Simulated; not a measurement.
TiBr2:

```
CELL_PARAMETERS angstrom
3.62900 0.00000 0.00000
-1.81450 3.14281 0.00000
0.00000 0.00000 6.49200
ATOMIC_POSITIONS crystal
Br 0.66667 0.33333 0.75000
Br 0.33333 0.66667 0.25000
Ti 0.00000 0.00000 0.00000
```

Base run:

| Item | Value |
| --- | --- |
| Program | unnamed code |
| Functional | PBEsol |
| Potentials or basis | built-in PAW |
| Cutoff | 420 eV |
| Density cutoff | 1680 eV |
| k mesh | 8 × 8 × 4 |
| Occupations | fermi-dirac, width 0.05 eV |
| Spin | no spin polarisation |
| Hubbard terms | Ti d U = 6 eV |

Its results: band gap on the k mesh none (metal or under the smearing width); pressure 1.7 GPa; largest force 0.021 eV/Å.

**Question.** The run is repeated on the same cell with these changes: hubbard terms from Ti d U = 6 eV to Ti d U = 1 eV. What comes out?

**Answer.** Band gap on the k mesh none (metal or under the smearing width); pressure -3.5 GPa; largest force 0.282 eV/Å.

Caveats: the cell's inner coordinates are idealised or old, which leaves forces on the atoms; this functional lacks dispersion, which binds the layers, so the pressure and a relaxed spacing across them are unreliable; U without spin polarisation on a metal has little footing; the PAW data sets come from PBE, with cores solved anew for the run's functional, which leaves a small shift of forces and pressure.

Not every run made on this cell is shown here.

Cost: of two timed runs behind this (PBEsol+U band structure; inputs of 3 atoms), the shorter took 3.6 s of wall time and the longer 4.9 s, on 2 threads of Intel Xeon Platinum 8488C (Sapphire Rapids). Launch command: `dft run input.yaml --threads 2 --pin off --max-ram 5632MiB --backend cpu --events-out ev --progress --plain --runs-dir out`. The hosts were shared, so the times are rough. The program was a development build.
